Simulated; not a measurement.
The system is Al3Cu2.

```
Cu Al
1.0
     3.92827    0.00000    0.00000
    -1.96414    3.54373    0.00000
     0.00000    0.00000    4.99278
Cu Al
2 3
Direct
  0.66667 0.33333 0.16049
  0.33333 0.66667 0.83951
  0.66667 0.33333 0.65007
  0.33333 0.66667 0.34993
  0.00000 0.00000 0.00000
```

The cell comes from a database or a generator and needn't be the stable form of this composition.

The cell isn't the ideal one: strained by -4 %.

```yaml
Program: an electronic-structure code
Task: relaxation of the atoms
Functional: PBE
Potentials_or_basis: built-in PAW
Cutoff: "420 eV (not typed: the program's choice for these potentials)"
k_mesh: 6 × 6 × 5
Occupations: fermi-dirac, width 0.05 eV
Spin: no spin polarisation
```

At the start: volume 13.90 Å³/atom.

**Question.** Where does the relaxation end?

**Answer.** Over 5 steps the energy falls by 2.2 meV/atom; space group C2/m (No. 12, to 0.05 Å).

Step by step:
```tsv
step	energy change (eV)	largest force (eV/Å)
1	0.0000	0.2328
2	-0.0074	0.1079
3	-0.0107	0.0324
4	-0.0108	0.0010
5	-0.0108	0.0010
```

Final structure:
```yaml
crystal:
  lattice:
    - [3.92827, 0.00000, 0.00000]
    - [-1.96414, 3.54373, 0.00000]
    - [0.00000, 0.00000, 4.99278]
  atoms:
    - { symbol: Cu, position: [0.67056, 0.34111, 0.16074] }
    - { symbol: Cu, position: [0.32944, 0.65889, 0.83926] }
    - { symbol: Al, position: [0.66096, 0.32191, 0.64855] }
    - { symbol: Al, position: [0.33904, 0.67809, 0.35145] }
    - { symbol: Al, position: [0.00000, 0.00000, 0.00000] }
```

Caveat: the thresholds are loose for stress.

Cost: the PBE relaxation behind this (5 atoms in its input) took 12 s of wall time on 2 threads of Arm Neoverse V2, with a peak memory of 0.4 GiB. Launch command: `dft run input.yaml --threads 2 --pin off --max-ram 5632MiB --backend cpu --events-out ev --progress --plain --runs-dir out`. The host was shared, so the time is rough. The program was a development build.
